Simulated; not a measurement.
Convergence test, NbAs$_{2}$

All numbers below come from DFT r2SCAN, scalar-relativistic, plane waves, PAW.

```
Nb As
1.0
     4.69048   -1.69021   -0.00849
     4.69504    1.70281   -0.06753
    -3.89322   -0.12325    6.75379
Nb As
2 4
Direct
  0.14372 0.16144 0.18702
  0.84898 0.84316 0.80272
  0.41218 0.40985 0.10685
  0.62828 0.55611 0.88527
  0.85814 0.86734 0.46691
  0.12970 0.15519 0.52585
```

| Property | Result |
| --- | --- |
| plane-wave cutoff | 500 eV |
| occupation rule | Gaussian smearing, 0.1 eV |
| spin treatment | unpolarised |

The atoms stay fixed while the k-point mesh is varied. ΔE is the energy extrapolated to zero smearing, less that of the reference run (10×10×4). The cell was strained and its atoms displaced at random, so that forces don't vanish. The meshes are Γ-centred. Pressure is positive in compression.

Times are rough; the reference took 5.9 min on 1 thread of AMD EPYC (Zen 3), on a shared host, peak memory 1.4 GiB.

(1) One run gave ΔE = 2.22 meV/atom and P = 3.84 GPa. Which k-point mesh did it use, of 1×1×1, 2×2×1, 4×4×2, 6×6×4?

## Answers

(1) 4×4×2. All runs:

```
   mesh  ΔE (meV/atom) P (GPa) largest change of a force component (eV/Å) irreducible points wall time (s)
  1×1×1            921     9.84                                       3.246                   1             18
  2×2×1           35.6     2.88                                       1.203                   4             21
  4×4×2           2.22     3.84                                       0.133                  20             44
  6×6×4          -0.35     3.77                                       0.020                  76            130
10×10×4           0.00     3.77                                       0.000                 204            360
```

7 further runs of this set didn't finish or converge.